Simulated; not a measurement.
The system is NaVS2.

```
V S Na
1.0
     1.79930    1.03883    6.46105
    -1.79930    1.03883    6.46105
     0.00000   -2.07765    6.46105
V S Na
1 2 1
Direct
  0.00000 0.00000 0.00000
  0.73562 0.73562 0.73562
  0.26438 0.26438 0.26438
  0.50000 0.50000 0.50000
```

The cell comes from a database or a generator and needn't be the stable form of this composition.

Base run:

| Property | Result |
| --- | --- |
| Program | unnamed code |
| Functional | r2SCAN |
| Potentials or basis | built-in PAW |
| Cutoff | 500 eV (not typed: the program's choice for these potentials) |
| k mesh | 9 × 9 × 9 |
| Occupations | fermi-dirac, width 0.05 eV |
| Spin | collinear spin, ferromagnetic start |
| Starting moments | [2.0, 0.0, 0.0, 0.0] μB |
| Hubbard terms | V d U = 6 eV |

Its results: band gap on the k mesh 2.24 eV, indirect (least direct gap 2.65 eV); pressure 5.0 GPa; net moment 2.00 μB per cell; site moments V +1.95; S -0.09; Na -0.01 μB; largest force 0.432 eV/Å.

Problem. After a change of settings the same cell gave: band gap on the k mesh 2.05 eV, indirect (least direct gap 2.07 eV); pressure 3.5 GPa; net moment 2.00 μB per cell; site moments V +1.88; S -0.06; Na -0.00 μB; largest force 0.269 eV/Å. Which change was it?
A. hubbard terms from V d U = 6 eV to none; hubbard projectors from ortho-atomic (the default) to none
B. hubbard terms from V d U = 6 eV to V d U = 4 eV
C. hubbard terms from V d U = 6 eV to V d U = 8 eV

Solution. B.

Caveats: the magnetic or orbital state may not be the lowest; the PAW data sets come from PBE, with cores solved anew for the run's functional, which leaves a small shift of forces and pressure.

Wall times with 4 atoms in the input: r2SCAN band structure, 48 s; r2SCAN+U band structure (7 runs), 2.7 to 4.1 min each. They ran on 2 threads of Arm Neoverse V2. Launch command: `dft run input.yaml --threads 2 --pin off --max-ram 5632MiB --backend cpu --events-out ev --progress --plain --runs-dir out`. This isn't a like-for-like benchmark. The hosts were shared, so the times are rough. The program was a development build.
